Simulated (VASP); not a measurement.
Runs of VASP 6.6.1 on WS2. The cell holds a slab with vacuum, 3 atoms: a = 3.180 Å, b = 3.180 Å, c = 21.125 Å, α = 90.00°, β = 90.00°, γ = 120.00°. 

```csv
task,level,cell,k mesh,cutoff (eV),dipole correction,grid for exact exchange (PRECFOCK),exchange at q = 0,screening parameter,gap on the mesh (eV),largest force (eV/Å)
relaxation of cell and atoms,PBE+D3(BJ),relaxed,12 × 12 × 1,600,-,-,-,-,1.92,-
band structure,PBE+D3(BJ),"P-6m2, 60.88 Å³/atom",9 × 9 × 1,520,yes,-,-,-,1.92,-
band structure,PBE0,"P-6m2, 60.88 Å³/atom",9 × 9 × 1,520,yes,Fast,truncated,-,3.06,0.45
band structure,HSE06,"P-6m2, 60.88 Å³/atom",9 × 9 × 1,520,yes,Fast,-,0.2 1/A,(a),0.46
```

Alike in all rows: potentials or basis VASP PAW PBE potentials, release 64 (S, W_sv); no spin polarisation; smearing gaussian 0.03 eV.

Fill in the values left out.

(a) 2.43.

Caveats: spin-orbit coupling is left out, which moves the levels of the heavy elements; the PAW data sets were made with another functional, which shifts forces and pressure a little (some runs).

A k mesh can miss the band edges, and the runs leave out spin-orbit coupling on W.

Wall-clock times with 3 atoms in the input: PBE+D3(BJ) band structure, 21 s; PBE+D3(BJ) cell relaxation, 92 s; PBE0 band structure, 13 min; HSE06 band structure, 14 min. They ran on 4 MPI ranks of Intel Xeon Platinum 8488C (Sapphire Rapids). Each time covers all that its run computed. The hosts were shared, so the times are rough.
